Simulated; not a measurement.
# YZn (Pm-3m): further runs

One crystal, YZn, is run at these levels: PBE; tasks: single point.

Everything below comes from runs of the program. Logs are shortened: lines on timing, memory, paths and dates and some standing lists are left out, and cuts for length are marked.

**1. The structure**

Symmetry: Pm-3m, No. 221, cubic system. The conventional cell has a = 3.560 Å, b = 3.560 Å, c = 3.560 Å, α = 90.00°, β = 90.00°, γ = 90.00°. Y (site symmetry m-3m) is surrounded by 8 Zn at 3.08 Å. Zn (site symmetry m-3m) is surrounded by 8 Y at 3.08 Å.

**2. Single point, PBE, 21.21 Å³/atom (volume scaled by 0.94)**

The input, input.yaml:

```yaml
crystal:
  lattice:
    - [3.487326547, 0.0, 0.0]
    - [0.0, 3.487326547, 0.0]
    - [0.0, 0.0, 3.487326547]
  atoms:
    - { symbol: "Y", position: [0.0, 0.0, 0.0] }
    - { symbol: Zn, position: [0.5, 0.5, 0.5] }
kpoints:
  mp_grid: { grid: [8, 8, 8] }
scf:
  occupations: { method: fermi_dirac, width: 0.05 }
hamiltonian:
  xc: pbe
  pseudopotentials: { kind: all_electron, lapw: { basis_error: 0.0005 } }
output:
  forces: true
  stress: true
  eigenvalues: true
```

Potentials or basis: all-electron LAPW, scalar-relativistic.

Command:

```sh
dft run input.yaml --threads 1 --pin off --max-ram 3072MiB --backend cpu --events-out ev --progress --plain --runs-dir out
```

The log of the run:

```text
Warning: RAYON_NUM_THREADS=1 ignored (pool sized by the plan → 1); use --threads N
LAPW: plane waves up to 7.347 Å⁻¹, error target 5.0e-4 eV per atom; small_component_spin mean_spin; Zn in spheres of 1.527 Å, 20 of its electrons in bands, Dirac shells []; Y in spheres of 1.493 Å, 27 of its electrons in bands, Dirac shells [] (how accurate: hamiltonian.pseudopotentials.lapw.basis_error, Limitations)
Engine: dft, x86_64-unknown-linux-gnu
Pseudopotentials: kind: all_electron
Pseudopotential: Y, LAPW, valence charge 27, lapw/all_electron/scalar/gaussian/Y, Koelling and Harmon's equation, gaussian nucleus
Pseudopotential: Zn, LAPW, valence charge 20, lapw/all_electron/scalar/gaussian/Zn, Koelling and Harmon's equation, gaussian nucleus
Functional definition: PBE
  parameter kappa = 0.804
  parameter beta = 0.06672455060314922
  exchange = pbe_x(kappa = kappa, mu = beta*pi^2/3)
  correlation = pbe_c(beta = beta)
Crystal: 2 atoms, lattice volume = 42.411 Å³
Basis set: ecut = 205.64356625297273 eV, 257 PW (Γ), exchange–correlation at level 2
Bands: 29, of which v1, the nominal top of the filled ones, is band 24 counted from 1 (23 counted from 0)
Symmetry: 48 space group operations
Space group: Pm-3m (ITA 221), of the structure as read, at distance tolerance 3.5e-5 Å
k-points: 35 of 512
Non-local potential: Y, projectors of the file, none
Non-local potential: Zn, projectors of the file, none
Initial density: superposition of atomic densities (chi_scale 0.1, normalization cell, long waves kept (reshape's long-wave potential 0.00 eV rms))
Initial wavefunctions: plane waves of lowest kinetic energy (no species holds an atomic orbital)
Functional: x = pbe(κ = 0.804, μ = 0.2195149727645171), c = pbe(β = 0.06672455060314922)
iter 1 solved again at ethr=9.51e-5 eV; its pass at ethr=1.00e-1 eV (dr2=4.47e-2 eV) is discarded
SCF iter   1: F=—  HF=-140993.305633 eV  |F-HF|=—  |Δ(HF+E_count)|=         —  Δρ=1.18e-2  dr2=4.48e-2  ethr=9.51e-5  ⟨swp⟩=3.1  Hψ=6496  notcnv=0
preconditioner: auto → Kerker (q_TF=auto, 2.775 Å⁻¹)  [metal: Δε(μ)=0.031 eV  Ē_g=13.290 eV  σ=0.050 eV  W_gap=0.15  n_scr=18 (ndim 8)  ℏωp=26.1 eV  f_vac=0.000  D(μ)=2.96/eV (n_scr^D=26)]
SCF iter   2: F=—  HF=-140993.291934 eV  |F-HF|=—  |Δ(HF+E_count)|=   1.37e-2  Δρ=1.01e-2  dr2=9.32e-2  ethr=9.51e-5  ⟨swp⟩=3.0  Hψ=3459  notcnv=0
SCF iter   3: F=—  HF=-140993.035316 eV  |F-HF|=—  |Δ(HF+E_count)|=   2.57e-1  Δρ=7.45e-3  dr2=3.83e-2  ethr=9.51e-5  ⟨swp⟩=2.9  Hψ=3171  notcnv=0
SCF iter   4: F=—  HF=-140993.028970 eV  |F-HF|=—  |Δ(HF+E_count)|=         —  Δρ=3.69e-3  dr2=1.15e-2  ethr=8.14e-5  ⟨swp⟩=2.0  Hψ=2916  notcnv=0
the basis was enlarged: its passes take 56.1 KiB over the memory plan, 1 of 1 planned eigensolver slots
SCF iter   5: F=—  HF=-140993.028334 eV  |F-HF|=—  |Δ(HF+E_count)|=   6.36e-4  Δρ=1.24e-3  dr2=1.63e-3  ethr=2.44e-5  ⟨swp⟩=2.0  Hψ=3006  notcnv=0
iter 6 solved again at ethr=8.20e-8 eV; its pass at ethr=3.47e-6 eV (dr2=3.86e-5 eV) is discarded
SCF iter   6: F=—  HF=-140993.028038 eV  |F-HF|=—  |Δ(HF+E_count)|=   2.96e-4  Δρ=3.28e-4  dr2=3.85e-5  ethr=8.20e-8  ⟨swp⟩=2.0  Hψ=5080  notcnv=0
SCF iter   7: F=—  HF=-140993.028043 eV  |F-HF|=—  |Δ(HF+E_count)|=   5.58e-6  Δρ=1.31e-4  dr2=1.47e-5  ethr=8.20e-8  ⟨swp⟩=2.0  Hψ=3015  notcnv=0
SCF iter   8: F=—  HF=-140993.028038 eV  |F-HF|=—  |Δ(HF+E_count)|=   4.89e-6  Δρ=6.07e-5  dr2=3.00e-6  ethr=3.12e-8  ⟨swp⟩=2.0  Hψ=3015  notcnv=0
SCF iter   9: F=—  HF=-140993.028038 eV  |F-HF|=—  |Δ(HF+E_count)|=   9.60e-7  Δρ=1.82e-5  dr2=2.04e-7  ethr=6.39e-9  ⟨swp⟩=2.0  Hψ=3015  notcnv=0
SCF iter  10: F=-140993.028037 eV  HF=-140993.028037 eV  |F-HF|=1.92e-9  |Δ(HF+E_count)|=   1.73e-7  Δρ=5.93e-6  dr2=1.61e-8  ethr=4.34e-10  ⟨swp⟩=2.0  Hψ=3015  notcnv=0
SCF 1 converged in 10 iterations: F = -140993.028037 eV  dr2 = 1.61e-8
SCF converged after 10 iterations
Free energy (F): -140993.028037 eV
Harris-Foulkes:  -140993.028037 eV  (|F-HF|=1.92e-9)
Internal energy: -140993.005602 eV  (E = F + TS)
E sigma→0 (E₀):  -140993.016820 eV
Entropy (-TS):   -0.022435 eV (-11.218 meV/atom)
Fermi energy:    13.472098 eV
--- Per-component energies (eV) ---
  E_band       = -3542.246928
  E_kinetic    = 144777.228831
  E_xc         = -4936.209510
  E_electrostatic = -280834.024923  (all electrons and nuclei)
  E_smearing   = -0.022435  (= −TS)
  E_closure    = 0.000000  (closes the sum)
  E_atoms      = -140986.646805  (free atoms, spherical and without spin; not in F)
  Σ components = -140993.028037   (vs F -140993.028037, Δ=0.00e0)
  Basis errors (estimates in eV, not in F): energy 1.1e-4 per atom: plane waves 9.2e-5 (4.8e-5 summed), levels above the bands 6.2e-46, relativity 2.2e-8, radial functions 2.1e-5, core shells 3.3e-7; eigenvalues (radial functions only) 1.1e-6; not estimated: angular momenta, meshes, grids; target (lapw.basis_error) 5.0e-4; muffin-tin radii Zn 1.527 Å, Y 1.493 Å
--- Forces (eV/Å), atoms counted from 1 ---
  atom   1  Y     -0.00000000     0.00000000    -0.00000000
  atom   2  Zn    -0.00000000     0.00000000     0.00000000
  max |Σ_I F_I| component: 2.96e-30 eV/Å
--- Stress (GPa, compression-positive) ---
        5.566311       0.000000       0.000000
        0.000000       5.566311       0.000000
        0.000000       0.000000       5.566311
  P = ⅓ Tr σ = 5.5663 GPa (55.663 kbar)
--- Band table (eV; the first three rows and the last of 35) ---
  k-point 0: bands = ["-267.3764", "-267.3764", "-267.3764", "-131.9850", "-131.9850", "-131.9835", "-131.9835", "-131.9835", "-112.5650", "-66.7130", "-66.7130", "-66.7130", "-29.0400", "-8.8906", "-8.8906", "-8.8906", "6.2011", "6.3002", "6.3002", "6.5403", "6.5403", "6.5403", "13.3881", "13.3881", "18.0425", "18.0425", "18.0425", "18.4458", "18.4458"]
  k-point 1: bands = ["-267.3764", "-267.3764", "-267.3764", "-131.9850", "-131.9850", "-131.9835", "-131.9835", "-131.9835", "-112.5650", "-66.7130", "-66.7130", "-66.7130", "-29.0352", "-8.9572", "-8.8850", "-8.8850", "6.3123", "6.3310", "6.4523", "6.5354", "6.5354", "6.5439", "13.3321", "13.4452", "16.8990", "16.8990", "17.8148", "18.0598", "19.7396"]
  k-point 2: bands = ["-267.3764", "-267.3764", "-267.3764", "-131.9850", "-131.9850", "-131.9835", "-131.9835", "-131.9835", "-112.5650", "-66.7132", "-66.7130", "-66.7130", "-29.0236", "-9.1144", "-8.8716", "-8.8716", "6.3416", "6.4086", "6.5240", "6.5240", "6.5526", "7.1622", "12.6859", "13.5943", "15.8458", "15.8458", "17.5596", "18.1024", "21.2885"]
  k-point 34: bands = ["-267.3764", "-267.3764", "-267.3764", "-131.9850", "-131.9850", "-131.9835", "-131.9835", "-131.9835", "-112.5650", "-66.7133", "-66.7133", "-66.7133", "-28.9448", "-9.2004", "-9.2004", "-9.2004", "6.4398", "6.4398", "6.4398", "6.7006", "6.7006", "11.3930", "11.3930", "11.3930", "13.1476", "19.1105", "19.1105", "19.1105", "19.6299"]
```

It took 5.7 s on 1 thread of Intel Xeon 6975P-C (Granite Rapids), shared host; peak memory 0.34 GiB.

Results:

```yaml
Free_energy: -140993.0280 eV
Pressure: 5.6 GPa
Band_gap_on_the_k_mesh: none (metal or under the smearing width)
```

**3. Single point, PBE, 21.66 Å³/atom (volume scaled by 0.96)**

Edit input.yaml of step 2 so:

```diff
@@ -2,5 +2,5 @@
   lattice:
-    - [3.487326547, 0.0, 0.0]
-    - [0.0, 3.487326547, 0.0]
-    - [0.0, 0.0, 3.487326547]
+    - [3.5118859938, 0.0, 0.0]
+    - [0.0, 3.5118859938, 0.0]
+    - [0.0, 0.0, 3.5118859938]
   atoms:
```

Potentials or basis: all-electron LAPW, scalar-relativistic.

Command:

```sh
dft run input.yaml --threads 1 --pin off --max-ram 3072MiB --backend cpu --events-out ev --progress --plain --runs-dir out
```

Wall time 5.6 s (1 thread of Intel Xeon 6975P-C (Granite Rapids), shared host); peak memory 0.34 GiB.

The run converged. Its results:

- Free energy: -140993.0547 eV
- Pressure: 3.9 GPa
- Band gap on the k mesh: none (metal or under the smearing width)

**4. Single point, PBE, 22.11 Å³/atom (volume scaled by 0.98)**

Edit input.yaml of step 3 so:

```diff
@@ -2,5 +2,5 @@
   lattice:
-    - [3.5118859938, 0.0, 0.0]
-    - [0.0, 3.5118859938, 0.0]
-    - [0.0, 0.0, 3.5118859938]
+    - [3.5361066626, 0.0, 0.0]
+    - [0.0, 3.5361066626, 0.0]
+    - [0.0, 0.0, 3.5361066626]
   atoms:
```

Command:

```sh
dft run input.yaml --threads 1 --pin off --max-ram 3072MiB --backend cpu --events-out ev --progress --plain --runs-dir out
```

Wall time 5.5 s (1 thread of Intel Xeon 6975P-C (Granite Rapids), shared host); peak memory 0.33 GiB.

Results (log left out):

```
Free energy            : -140993.0724 eV
Pressure               : 2.4 GPa
Band gap on the k mesh : none (metal or under the smearing width)
```

**5. Single point, PBE, 22.56 Å³/atom**

Edit input.yaml of step 4 so:

```diff
@@ -2,5 +2,5 @@
   lattice:
-    - [3.5361066626, 0.0, 0.0]
-    - [0.0, 3.5361066626, 0.0]
-    - [0.0, 0.0, 3.5361066626]
+    - [3.56, 0.0, 0.0]
+    - [0.0, 3.56, 0.0]
+    - [0.0, 0.0, 3.56]
   atoms:
```

Command:

```sh
dft run input.yaml --threads 1 --pin off --max-ram 3072MiB --backend cpu --events-out ev --progress --plain --runs-dir out
```

Run time: 5.4 s. Hardware: 1 thread of Intel Xeon 6975P-C (Granite Rapids), shared host; peak memory 0.34 GiB.

Results (log left out):

```yaml
Free_energy: -140993.0821 eV
Pressure: 1.1 GPa
Band_gap_on_the_k_mesh: none (metal or under the smearing width)
```

**6. Single point, PBE, 23.01 Å³/atom (volume scaled by 1.02)**

Edit input.yaml of step 5 so:

```diff
@@ -2,5 +2,5 @@
   lattice:
-    - [3.56, 0.0, 0.0]
-    - [0.0, 3.56, 0.0]
-    - [0.0, 0.0, 3.56]
+    - [3.583576846, 0.0, 0.0]
+    - [0.0, 3.583576846, 0.0]
+    - [0.0, 0.0, 3.583576846]
   atoms:
```

Potentials or basis: all-electron LAPW, scalar-relativistic.

Command:

```sh
dft run input.yaml --threads 1 --pin off --max-ram 3072MiB --backend cpu --events-out ev --progress --plain --runs-dir out
```

It took 5.5 s on 1 thread of Intel Xeon 6975P-C (Granite Rapids), shared host; peak memory 0.34 GiB.

Results (log left out):

* Free energy: -140993.0845 eV
* Pressure: -0.2 GPa
* Band gap on the k mesh: none (metal or under the smearing width)

**7. Single point, PBE, 23.46 Å³/atom (volume scaled by 1.04)**

Edit input.yaml of step 6 so:

```diff
@@ -2,5 +2,5 @@
   lattice:
-    - [3.583576846, 0.0, 0.0]
-    - [0.0, 3.583576846, 0.0]
-    - [0.0, 0.0, 3.583576846]
+    - [3.6068474776, 0.0, 0.0]
+    - [0.0, 3.6068474776, 0.0]
+    - [0.0, 0.0, 3.6068474776]
   atoms:
```

Command:

```sh
dft run input.yaml --threads 1 --pin off --max-ram 3072MiB --backend cpu --events-out ev --progress --plain --runs-dir out
```

It took 5.6 s on 1 thread of Intel Xeon 6975P-C (Granite Rapids), shared host; peak memory 0.33 GiB.

The run converged. Its results:

| Property | Result |
| --- | --- |
| Free energy | -140993.0802 eV |
| Pressure | -1.3 GPa |
| Band gap on the k mesh | none (metal or under the smearing width) |

**8. Single point, PBE, 23.91 Å³/atom (volume scaled by 1.06)**

Edit input.yaml of step 7 so:

```diff
@@ -2,5 +2,5 @@
   lattice:
-    - [3.6068474776, 0.0, 0.0]
-    - [0.0, 3.6068474776, 0.0]
-    - [0.0, 0.0, 3.6068474776]
+    - [3.6298216478, 0.0, 0.0]
+    - [0.0, 3.6298216478, 0.0]
+    - [0.0, 0.0, 3.6298216478]
   atoms:
```

Command:

```sh
dft run input.yaml --threads 1 --pin off --max-ram 3072MiB --backend cpu --events-out ev --progress --plain --runs-dir out
```

It took 5.5 s on 1 thread of Intel Xeon 6975P-C (Granite Rapids), shared host; peak memory 0.34 GiB.

Results (log left out):

* Free energy: -140993.0699 eV
* Pressure: -2.3 GPa
* Band gap on the k mesh: none (metal or under the smearing width)

**9. The reference run**

An earlier run on the cell as given: functional PBE; potentials or basis all-electron LAPW, scalar-relativistic; cutoff 182 eV (chosen from the basis error); basis error allowed 0.001 eV/atom; k mesh 8 × 8 × 8; occupations fermi-dirac, width 0.05 eV; no spin polarisation.

- Pressure: 1.1 GPa
- Band gap on the k mesh: none (metal or under the smearing width)
